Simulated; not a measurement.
Ga2O3: Fe on a Ga site

All numbers below come from DFT PBEsol, scalar-relativistic, plane waves, PAW. Run with 420 eV cutoff, 2×2×2 k-mesh, shifted by half a step, Gaussian smearing of 0.01 eV, collinear spin.

Host crystal, relaxed:

```
Ga O
1.0
     6.13871   -1.52365    0.00363
     6.13871    1.52365    0.00363
    -1.38044    0.00000    5.64418
Ga O
4 6
Direct
  0.34127 0.34127 0.68542
  0.65873 0.65873 0.31458
  0.90948 0.90948 0.20460
  0.09052 0.09052 0.79540
  0.50377 0.50377 0.74407
  0.49623 0.49623 0.25593
  0.82678 0.82678 0.43723
  0.17322 0.17322 0.56277
  0.16528 0.16528 0.10959
  0.83472 0.83472 0.89041
```

Supercell of 40 atoms, rows in host cell vectors: 1 0 1; -1 2 0; -2 2 1. Atoms relax at the host's cell from a start displaced at random by 0.06 Å near the defect, so other minima may exist. The cell is small, so energies carry finite-size errors of tenths of an eV. The host's Kohn–Sham gap is 2.22 eV.

Defect: Fe on a Ga site at (0.341, 0.341, 0.685) of the host cell, charge 0.

Q: Give the relaxed supercell.

A:
```
Fe Ga O
1.0
     4.75827   -1.52365    5.64782
     6.13871    4.57096    0.00363
    -1.38044    6.09462    5.64418
Fe Ga O
1 15 24
Direct
  0.85509 0.83033 0.84142
  0.09852 0.58468 0.58534
  0.59698 0.08523 0.08694
  0.34882 0.33390 0.33755
  0.90053 0.41625 0.41328
  0.15083 0.16731 0.16327
  0.65223 0.66716 0.66326
  0.40242 0.91662 0.91319
  0.03634 0.78492 0.17221
  0.28806 0.53392 0.92069
  0.78428 0.03399 0.42088
  0.53415 0.28437 0.67105
  0.71419 0.46507 0.08013
  0.96647 0.21714 0.82968
  0.46546 0.71551 0.33050
  0.21729 0.96714 0.57885
  0.00220 0.00887 0.74401
  0.24985 0.75833 0.49515
  0.75058 0.25657 0.99451
  0.49877 0.50830 0.24457
  0.75050 0.24144 0.50693
  0.00068 0.99335 0.25661
  0.50142 0.49303 0.75503
  0.24888 0.74402 0.00494
  0.08921 0.56443 0.34860
  0.33857 0.31554 0.09942
  0.84004 0.81268 0.59592
  0.58490 0.06763 0.85098
  0.65817 0.68387 0.90219
  0.91180 0.43561 0.65150
  0.41134 0.93512 0.15243
  0.16098 0.18622 0.40093
  0.42986 0.90334 0.68020
  0.67863 0.65109 0.43110
  0.17855 0.15176 0.93197
  0.92770 0.40277 0.18066
  0.32130 0.34869 0.56920
  0.57105 0.09902 0.31937
  0.07494 0.59494 0.81938
  0.82132 0.84853 0.07284
```
Around the defect: 2 O at 1.94 Å, 1 O at 1.95 Å, 1 O at 2.07 Å, 2 O at 2.15 Å. The run ended with a moment of 5.00 μB, which may not be the ground spin state.

Cost: 2 runs of about 43 core-minutes in all, on AMD EPYC (Zen 3) (shared hosts).